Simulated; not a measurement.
Crystal: TePb.

```
Pb Te
1.0
     4.00229    0.00000    0.00000
     0.00000    4.00229    0.00000
     0.00000    0.00000    4.00229
Pb Te
1 1
Direct
  0.00000 0.00000 0.00000
  0.50000 0.50000 0.50000
```

Measurements of this composition are mostly on another form, of space group No. 225.

```yaml
Program: an electronic-structure code
Task: relaxation of cell and atoms
Functional: RPBE
Dispersion: D3(BJ)
Potentials_or_basis: built-in PAW
Cutoff: "420 eV (not typed: the program's choice for these potentials)"
k_mesh: 7 × 7 × 7
Occupations: fermi-dirac, width 0.05 eV
Spin: no spin polarisation
```

At the start: volume 32.05 Å³/atom.

How do energy, volume and symmetry change on relaxing?

It ends after 7 steps and the volume is 22.12 Å³/atom (-31.0 %); space group Pm-3m (No. 221, to 0.05 Å).

The path:
| step | energy change (eV) | largest force (eV/Å) | volume (Å³) |
| --- | --- | --- | --- |
| 1 | 0.0000 | 0.0000 | 64.11 |
| 2 | -0.8472 | 0.0000 | 55.18 |
| 3 | -1.4276 | 0.0000 | 47.13 |
| 4 | -1.4338 | 0.0000 | 41.81 |
| 5 | -1.4917 | 0.0000 | 44.23 |
| 6 | -1.4917 | 0.0000 | 44.25 |
| 7 | -1.4899 | 0.0000 | 44.25 |

Final structure:
```xyz
2
Lattice="3.5369 0.0000 0.0000 0.0000 3.5369 0.0000 0.0000 0.0000 3.5369" Properties=species:S:1:pos:R:3 pbc="T T T"
Pb    0.0000    0.0000    0.0000
Te    1.7684    1.7684    1.7684
```

Caveat: the volume moved by over 15 %; the plane-wave basis is chosen anew once the cell has moved, so the energies of steps on either side of that aren't comparable; the PAW data sets come from PBE, with cores solved anew for the run's functional, which leaves a small shift of forces and pressure.

The RPBE+D3(BJ) cell relaxation behind this (2 atoms in its input) took 4.9 s of wall time on 2 threads of Intel Xeon at 2.7 GHz, with a peak memory of 0.38 GiB. The command was `dft run input.yaml --threads 2 --pin off --max-ram 5632MiB --backend cpu --events-out ev --progress --plain --runs-dir out`. The host was shared, and the program was a development build.
